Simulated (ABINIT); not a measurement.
# BaO (Fm-3m) in ABINIT: settings compared, part 2 of 2

ABINIT 10.8.3 (patched build). The steps go on from the part before.

**4. Band structure, PBEsol**

run.abi

```
ndtset 2

pp_dirpath "./"
pseudos "Ba.GGA_PBE-JTH.xml, O.GGA_PBE-JTH.xml"

acell 3*1.0 Angstrom
rprim
     0.0000000000     2.7500000000     2.7500000000
     2.7500000000     0.0000000000     2.7500000000
     2.7500000000     2.7500000000     0.0000000000
ntypat 2
znucl 56 8
natom 2
typat 1 2
xred
     0.0000000000     0.0000000000     0.0000000000
     0.5000000000     0.5000000000     0.5000000000

ecut 23.0
pawecutdg 45.0
pawxcdev 0

ixc -116133

occopt 3
tsmear 0.05 eV

nstep 100

iomode 3
prtwf 0
prteig 0
prtebands 0
prtden1 1

kptopt1 1
ngkpt1 8 8 8
nshiftk1 1
shiftk1 0.0 0.0 0.0
nband1 12
tolvrs1 1.0e-9

iscf2 -2
getden2 1
nband2 18
nbdbuf2 4
tolwfr2 1.0e-11
kptopt2 -9
ndivsm2 6
prteig2 1
kptbounds2
     0.0000000000     0.0000000000     0.0000000000
     0.5000000000     0.0000000000     0.5000000000
     0.5000000000     0.2500000000     0.7500000000
     0.3750000000     0.3750000000     0.7500000000
     0.0000000000     0.0000000000     0.0000000000
     0.5000000000     0.5000000000     0.5000000000
     0.6250000000     0.2500000000     0.6250000000
     0.5000000000     0.2500000000     0.7500000000
     0.5000000000     0.5000000000     0.5000000000
     0.3750000000     0.3750000000     0.7500000000
```

Potentials or basis: JTH PAW PBE v2.0.

Launch:

```console
$ abinit run.abi > log 2>&1
```

run.abo:

```text
.Version 10.8.3 of ABINIT
 DATASET    1 : space group Fm -3 m (#225); Bravais cF (face-center cubic)
================================================================================
 Values of the parameters that define the memory need for DATASET  1.
     intxc =       0    ionmov =       0      iscf =      17    lmnmax =      18
     lnmax =       6     mgfft =      32  mpssoang =       3    mqgrid =    3001
     natom =       2  nloc_mem =       2    nspden =       1   nspinor =       1
    nsppol =       1      nsym =      48    n1xccc =       1    ntypat =       2
    occopt =       3   xclevel =       2
       mpw =        1490          nfft =       32768          nkpt =          29
 PAW method is used; the additional fine FFT grid is defined by:
   mgfftf=        48    nfftf =    110592
================================================================================
================================================================================

 DATASET    2 : space group Fm -3 m (#225); Bravais cF (face-center cubic)
================================================================================
 Values of the parameters that define the memory need for DATASET  2.
     intxc =       0    ionmov =       0      iscf =      -2    lmnmax =      18
     lnmax =       6     mgfft =      32  mpssoang =       3    mqgrid =    3001
     natom =       2  nloc_mem =       2    nspden =       1   nspinor =       1
    nsppol =       1      nsym =      48    n1xccc =       1    ntypat =       2
    occopt =       3   xclevel =       2
       mpw =        1496          nfft =       32768          nkpt =         103
 PAW method is used; the additional fine FFT grid is defined by:
   mgfftf=        48    nfftf =    110592
[... 1085 lines left out ...]
   0.77905    0.77905
 kpt#   5, nband= 18, wtk=  1.00000, kpt=  0.1176  0.0000  0.1176 (reduced coord)
[... 381 lines left out ...]
   0.24255    0.30586    0.37036    0.38265    0.45705    0.51404    0.56475    0.63570
   0.66655    0.73703
 kpt# 101, nband= 18, wtk=  1.00000, kpt=  0.4000  0.4000  0.7000 (reduced coord)
  -0.84769   -0.48075   -0.33248   -0.30492   -0.30314    0.04293    0.05162    0.07602
   0.23127    0.31181    0.36196    0.39145    0.45203    0.51400    0.57611    0.64778
   0.66241    0.75604
 kpt# 102, nband= 18, wtk=  1.00000, kpt=  0.3875  0.3875  0.7250 (reduced coord)
  -0.84743   -0.47906   -0.33643   -0.30619   -0.30462    0.04743    0.05539    0.08070
   0.22031    0.31971    0.35474    0.40071    0.44731    0.51513    0.58187    0.65606
   0.65672    0.73478
 kpt# 103, nband= 18, wtk=  1.00000, kpt=  0.3750  0.3750  0.7500 (reduced coord)
  -0.84728   -0.47768   -0.33895   -0.30726   -0.30589    0.05169    0.05896    0.08298
   0.21018    0.32871    0.34889    0.40920    0.44351    0.51877    0.57590    0.65480
   0.65680    0.72350

== END DATASET(S) ==============================================================
================================================================================

 -outvars: echo values of variables after computation  --------
            acell      1.8897261259E+00  1.8897261259E+00  1.8897261259E+00 Bohr
           etotal1    -4.2042630771E+01
            fcart1    -0.0000000000E+00 -0.0000000000E+00 -0.0000000000E+00
                      -0.0000000000E+00 -0.0000000000E+00 -0.0000000000E+00
            rprim      0.0000000000E+00  2.7500000000E+00  2.7500000000E+00
                       2.7500000000E+00  0.0000000000E+00  2.7500000000E+00
                       2.7500000000E+00  2.7500000000E+00  0.0000000000E+00
           strten1    -3.3342170518E-05 -3.3342170518E-05 -3.3342170518E-05
                       0.0000000000E+00  0.0000000000E+00  0.0000000000E+00
           xangst      0.0000000000E+00  0.0000000000E+00  0.0000000000E+00
                       2.7500000000E+00  2.7500000000E+00  2.7500000000E+00
             xred      0.0000000000E+00  0.0000000000E+00  0.0000000000E+00
                       5.0000000000E-01  5.0000000000E-01  5.0000000000E-01
 Calculation completed.
```

Hardware: 1 thread of Arm Neoverse V1, shared host.

Results:

```
Free energy                                           : -1144.0383 eV
Pressure                                              : 1.0 GPa
Band gap on the k mesh                                : 1.81 eV, direct
Band gap along the path                               : 1.81 eV, direct
Valence electrons inside the program's atomic spheres : Ba 6.53; O 4.49
```

Levels at the corners of the path, in eV from the valence-band top:
```csv
point,band 4,band 5,band 6,band 7,band 8,band 9,band 10,band 11,band 12,band 13
Γ,-10.28,-10.28,-0.42,-0.42,-0.42,3.47,4.64,4.64,4.64,6.98
X,-10.91,-10.91,-0.20,-0.20,0.00,1.81,6.03,9.01,9.30,9.94
W,-11.43,-10.35,-1.44,-0.23,-0.23,4.52,4.52,6.92,9.92,9.96
K,-10.78,-10.74,-1.01,-0.81,-0.16,3.30,6.53,7.08,8.72,9.65
Γ,-10.28,-10.28,-0.42,-0.42,-0.42,3.47,4.64,4.64,4.64,6.98
L,-10.41,-10.41,-2.13,-1.59,-1.59,4.89,7.22,7.22,8.07,10.71
U,-10.78,-10.74,-1.01,-0.81,-0.16,3.30,6.53,7.08,8.72,9.65
W,-11.43,-10.35,-1.44,-0.23,-0.23,4.52,4.52,6.92,9.92,9.96
L,-10.41,-10.41,-2.13,-1.59,-1.59,4.89,7.22,7.22,8.07,10.71
K,-10.78,-10.74,-1.01,-0.81,-0.16,3.30,6.53,7.08,8.72,9.65
```

Caveat: this set's barium file shifts pressures by 1.5 GPa and gaps by 0.1 eV against other sets; the PAW data sets were made with another functional, which shifts forces and pressure a little; spin-orbit coupling is left out, which moves the levels of the heavy elements.

**5. Band structure, r2SCAN**

run.abi: that of step 4 with these lines changed.

```diff
@@ -18,7 +18,8 @@
 
-ecut 23.0
-pawecutdg 45.0
+ecut 28.0
+pawecutdg 50.0
+
+ixc -497498
+usekden 1
 pawxcdev 0
-
-ixc -116133
 
@@ -34,2 +35,3 @@
 prtden1 1
+prtkden1 1
 
@@ -40,3 +42,3 @@
 nband1 12
-tolvrs1 1.0e-9
+tolvrs1 1.0e-7
 
@@ -44,2 +46,3 @@
 getden2 1
+getkden2 1
 nband2 18
```

Launch:

```console
$ abinit run.abi > log 2>&1
```

The run converged. Its results:

```
Free energy                                           : -445.5027 eV
Pressure                                              : 3.2 GPa
Band gap on the k mesh                                : 2.24 eV, direct
Band gap along the path                               : 2.24 eV, direct
Valence electrons inside the program's atomic spheres : Ba 6.52; O 4.53
```

Levels at the corners of the path, in eV from the valence-band top:
```csv
point,band 4,band 5,band 6,band 7,band 8,band 9,band 10,band 11,band 12,band 13
Γ,-10.72,-10.72,-0.44,-0.44,-0.44,4.25,5.11,5.11,5.11,7.60
X,-11.34,-11.34,-0.22,-0.22,0.00,2.24,6.66,9.64,10.08,10.35
W,-11.85,-10.81,-1.43,-0.23,-0.23,4.98,4.98,7.53,10.37,10.59
K,-11.23,-11.17,-0.99,-0.82,-0.16,3.74,7.05,7.70,9.18,10.30
Γ,-10.72,-10.72,-0.44,-0.44,-0.44,4.25,5.11,5.11,5.11,7.60
L,-10.84,-10.84,-2.05,-1.60,-1.60,5.34,7.72,7.72,8.78,11.32
U,-11.23,-11.17,-0.99,-0.82,-0.16,3.74,7.05,7.70,9.18,10.30
W,-11.85,-10.81,-1.43,-0.23,-0.23,4.98,4.98,7.53,10.37,10.59
L,-10.84,-10.84,-2.05,-1.60,-1.60,5.34,7.72,7.72,8.78,11.32
K,-11.23,-11.17,-0.99,-0.82,-0.16,3.74,7.05,7.70,9.18,10.30
```

Caveat: this set's barium file shifts pressures by 1.5 GPa and gaps by 0.1 eV against other sets; totals of a meta-GGA on PAW files have another zero than those of a GGA; the PAW data sets were made with another functional, which shifts forces and pressure a little; spin-orbit coupling is left out, which moves the levels of the heavy elements.

**6. The runs side by side**

```tsv
level	potentials or basis	cutoff (eV)	fine-grid cutoff	gap on the mesh (eV)	pressure (GPa)
PBE	JTH PAW PBE v2.0	626	1224.51 eV	1.92	4.4
LDA	JTH PAW LDA v2.0	626	1224.51 eV	1.78	-1.5
PBEsol	JTH PAW PBE v2.0	626	1224.51 eV	1.81	1.0
r2SCAN	JTH PAW PBE v2.0	762	1360.57 eV	2.24	3.2
```

Alike in all rows: task band structure; no spin polarisation; cell as given; k mesh 8 × 8 × 8; smearing fermi-dirac 0.05 eV.

Caveats: this set's barium file shifts pressures by 1.5 GPa and gaps by 0.1 eV against other sets; spin-orbit coupling is left out, which moves the levels of the heavy elements; the PAW data sets were made with another functional, which shifts forces and pressure a little (some runs); totals of a meta-GGA on PAW files have another zero than those of a GGA (some runs).

Absolute energies hang on the potentials; compare differences alone.
